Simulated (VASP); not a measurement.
# ZrO (Fm-3m) in VASP: reference runs, part 2 of 2

VASP 6.6.1. The steps go on from the part before.

### 7 Equation of state, PBE, 12.57 Å³/atom (volume scaled by 1.02)

File INCAR:

```
ALGO     = Normal         # electronic algorithm
EDIFF    = 1E-7           # SCF threshold, eV
ENCUT    = 520            # plane-wave cutoff, eV
GGA      = PE             # functional
ISIF     = 2              # what is computed and relaxed
ISMEAR   = -1             # smearing method
LASPH    = T              # aspherical terms in the spheres
LCHARG   = F              # write CHGCAR
LREAL    = F              # projectors in reciprocal space
LWAVE    = F              # write WAVECAR
NBANDS   = 16             # bands
NELM     = 60             # most SCF steps
PREC     = Accurate       # precision mode
SIGMA    = 0.05           # smearing width, eV
```

File KPOINTS:

```
k-points
0
Gamma
  10 10 10
```

File POSCAR:

```
ZrO
1.0
    0.0000000000      2.3252984591      2.3252984591
    2.3252984591      0.0000000000      2.3252984591
    2.3252984591      2.3252984591      0.0000000000
Zr O
1 1
Direct
    0.0000000000      0.0000000000      0.0000000000
    0.5000000000      0.5000000000      0.5000000000
```

Potentials or basis: VASP PAW PBE potentials, release 64 (Zr_sv, O).

The run is started by

```
$ cat potpaw_PBE.64/Zr_sv/POTCAR potpaw_PBE.64/O/POTCAR > POTCAR
$ mpirun -np 1 vasp_std > vasp.out
```

OUTCAR:

```text
EDIFF = 1E-7
   ENCUT = 520
   GGA = PE
   ISIF = 2
   ISMEAR = -1
   LASPH = T
   LREAL = F
   NELM = 60
   PREC = Accurate

 ion  position               nearest neighbor table
   1  0.000  0.000  0.000-   2 2.33   2 2.33   2 2.33   2 2.33   2 2.33   2 2.33
   2  0.500  0.500  0.500-   1 2.33   1 2.33   1 2.33   1 2.33   1 2.33   1 2.33

  LATTYP: Found a face centered cubic cell.
 ALAT       =     4.6505969182

  Lattice vectors:

 A1 = (   0.0000000000,   2.3252984591,   2.3252984591)
 A2 = (   2.3252984591,   0.0000000000,   2.3252984591)
 A3 = (   2.3252984591,   2.3252984591,   0.0000000000)

Analysis of symmetry for initial positions (statically):
=====================================================================
 Subroutine PRICEL returns:
 Original cell was already a primitive cell.

 Routine SETGRP: Setting up the symmetry group for a
 face centered cubic supercell.

 Subroutine GETGRP returns: Found 48 space group operations
 (whereof 48 operations were pure point group operations)
 out of a pool of 48 trial point group operations.
[... 181 lines left out ...]
  free energy    TOTEN  =       -18.02780486 eV

  energy without entropy =      -18.02098784  energy(sigma->0) =      -18.02439635

 E-fermi :  12.0487     XC(G=0): -12.2323

 val. band max:       12.0470337919   @ k =  -0.1000   0.1000   0.0000
 cond. band min:      12.1155832121   @ k =  -0.3000   0.3000   0.0000
 fundamental gap:      0.0685494202
 Fermi energy:        12.0487022428

 k-point     1 :       0.0000    0.0000    0.0000
  band No.  band energies     occupation
      1     -38.1705      2.00000
      2     -15.8504      2.00000
      3     -15.8504      2.00000
      4     -15.8504      2.00000
      5      -9.4839      2.00000
      6       6.2336      2.00000
[... 737 lines left out ...]
      3     -16.2076      2.00000
      4     -15.9723      2.00000
      5      -8.6097      2.00000
      6       3.7750      2.00000
[... 8 lines left out ...]
     15      22.3234      0.00000
     16      23.5728      0.00000

 [... further k-points ...]

------------------------ aborting loop because EDIFF is reached ----------------------------------------

  FORCE on cell =-STRESS in cart. coord.  units (eV):
  Direction    XX          YY          ZZ          XY          YZ          ZX
  --------------------------------------------------------------------------------------
  -------------------------------------------------------------------------------------
  Total       -0.9994393     -0.9994393     -0.9994393      0.0000000      0.0000000      0.0000000
  in kB      -63.6796859    -63.6796859    -63.6796859      0.0000000      0.0000000      0.0000000
  external PRESSURE =     -63.6796859 kB  Pullay stress =       0.0000000 kB

 VOLUME and BASIS-vectors are now :
 -----------------------------------------------------------------------------
  energy-cutoff  :      520.00
  volume of cell :       25.15
      direct lattice vectors                 reciprocal lattice vectors
     0.000000000  2.325298459  2.325298459    -0.215026161  0.215026161  0.215026161
     2.325298459  0.000000000  2.325298459     0.215026161 -0.215026161  0.215026161
     2.325298459  2.325298459  0.000000000     0.215026161  0.215026161 -0.215026161

 POSITION                                       TOTAL-FORCE (eV/Angst)
 -----------------------------------------------------------------------------------
      0.00000      0.00000      0.00000         0.000000      0.000000      0.000000
      2.32530      2.32530      2.32530        -0.000000     -0.000000     -0.000000
 -----------------------------------------------------------------------------------
    total drift:                                0.000000     -0.000000     -0.000000

  FREE ENERGIE OF THE ION-ELECTRON SYSTEM (eV)
  ---------------------------------------------------
  free  energy   TOTEN  =       -18.0278048567 eV

  energy  without entropy=      -18.0209878358  energy(sigma->0) =      -18.02439635
```

Run time: 14 s. Hardware: 1 thread of Intel Xeon Platinum 8488C (Sapphire Rapids), shared host; peak memory 0.14 GiB.

What came out:

| Property | Result |
| --- | --- |
| Free energy | -18.0278 eV |
| Pressure | -6.4 GPa |
| Band gap on the k mesh | none (metal or under the smearing width) |

### 8 Equation of state, PBE, 12.82 Å³/atom (volume scaled by 1.04)

File INCAR:

```
  ALGO = Normal
  EDIFF = 1E-7
  ENCUT = 520
  GGA = PE
  ISIF = 2
  ISMEAR = -1
  LASPH = T
  LCHARG = F
  LREAL = F
  LWAVE = F
  NBANDS = 16
  NELM = 80
  PREC = Accurate
  SIGMA = 0.05
```

KPOINTS is that of step 7.

File POSCAR:

```
ZrO
1.0
    0.0000000000      2.3403982228      2.3403982228
    2.3403982228      0.0000000000      2.3403982228
    2.3403982228      2.3403982228      0.0000000000
Zr O
1 1
Direct
    0.0000000000      0.0000000000      0.0000000000
    0.5000000000      0.5000000000      0.5000000000
```

The run is started by

```
$ cat potpaw_PBE.64/Zr_sv/POTCAR potpaw_PBE.64/O/POTCAR > POTCAR
$ mpirun -np 1 vasp_std > vasp.out
```

Wall time 26 s (1 thread of Intel Xeon Platinum 8488C (Sapphire Rapids), shared host); peak memory 0.16 GiB.

The run converged. Its results:

```yaml
Free_energy: -18.0038 eV
Pressure: -9.5 GPa
Band_gap_on_the_k_mesh: none (metal or under the smearing width)
```

### 9 Equation of state, PBE, 13.07 Å³/atom (volume scaled by 1.06)

File INCAR:

```
SYSTEM = ZrO
PREC = Accurate ; ENCUT = 520
EDIFF = 1E-7 ; ISMEAR = -1
SIGMA = 0.05 ; LREAL = .False.
LASPH = .True. ; NELM = 60
ALGO = Normal ; ISIF = 2
LWAVE = .False. ; LCHARG = .False.
GGA = PE ; NBANDS = 16
```

File KPOINTS:

```
Automatic mesh
0
Gamma
  10 10 10
  0 0 0
```

File POSCAR:

```
ZrO
1.0
    0.0000000000      2.3553056198      2.3553056198
    2.3553056198      0.0000000000      2.3553056198
    2.3553056198      2.3553056198      0.0000000000
Zr O
1 1
Direct
    0.0000000000      0.0000000000      0.0000000000
    0.5000000000      0.5000000000      0.5000000000
```

Potentials or basis: VASP PAW PBE potentials, release 64 (Zr_sv, O).

The run is started by

```
$ cat potpaw_PBE.64/Zr_sv/POTCAR potpaw_PBE.64/O/POTCAR > POTCAR
$ mpirun -np 1 vasp_std > vasp.out
```

It took 32 s on 1 thread of Intel Xeon Platinum 8488C (Sapphire Rapids), shared host; peak memory 0.16 GiB.

It converged, with:

| Property | Result |
| --- | --- |
| Free energy | -17.9709 eV |
| Pressure | -12.2 GPa |
| Band gap on the k mesh | none (metal or under the smearing width) |

### 10 Equation of state, PBE

This step only gathers the single runs of the series.

What came out:

```
Equilibrium volume                      : 12.17 Å³/atom
Bulk modulus                            : 197 GPa
Pressure derivative of the bulk modulus : 3.8 (rough: it moves with the points fitted)
```

Energy against volume, from the lowest point:
| volume (Å³/atom) | energy (meV/atom) |
| --- | --- |
| 11.587 | 18.14 |
| 11.833 | 5.70 |
| 12.080 | 0.00 |
| 12.326 | 0.74 |
| 12.573 | 7.45 |
| 12.819 | 19.42 |
| 13.066 | 35.91 |

### 11 Summary

| task | cell | gap on the mesh (eV) | pressure (GPa) |
| --- | --- | --- | --- |
| single point | as given | none | -2.7 |
| single point | atoms moved at random, drawn with an rms of 0.05 Å | none | -1.6 |
| equation of state | as given | - | - |

Alike in all rows: level PBE; potentials or basis VASP PAW PBE potentials, release 64 (Zr_sv, O); no spin polarisation; k mesh 10 × 10 × 10; cutoff (eV) 520; smearing fermi-dirac 0.05 eV.

Absolute energies hang on the potentials; compare differences alone.
